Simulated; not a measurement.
Starting structure of a cell relaxation (symmetry kept):

Space group Fm-3m (No. 225). a = 6.190 Å, b = 6.190 Å, c = 6.190 Å, α = 90.00°, β = 90.00°, γ = 90.00°
```json
{"atom": "Y", "site": "4b", "symmetry": "m-3m", "x": "0.5000", "y": "0.0000", "z": "0.0000"}
{"atom": "Sb", "site": "4a", "symmetry": "m-3m", "x": "0.0000", "y": "0.0000", "z": "0.0000"}
```

Theory: DFT PBE, scalar-relativistic, plane waves, PAW.

Settings: cutoff 420 eV, Γ-centred mesh 12×12×12 on the computed 2-atom cell, Gaussian smearing of 0.10 eV; no spin polarisation.

Q: What does it relax to?

A: The volume goes up by 0.21 Å³/atom to 29.85 Å³/atom, and the energy falls by 0.3 meV/atom. Final structure:
```xyz
2
Lattice="0.0000 3.1022 3.1022 3.1022 0.0000 3.1022 3.1022 3.1022 0.0000" Properties=species:S:1:pos:R:3 pbc="T T T"
Y     3.1022    3.1022    3.1022
Sb    0.0000    0.0000    0.0000
```

A run of the PBE cell relaxation behind this (2 atoms in its input) took 12 s of wall time on 2 threads of Intel Xeon Platinum 8259CL (Skylake/Cascade Lake), with a peak memory of 0.47 GiB. The host was shared with other jobs. The program was a development build.
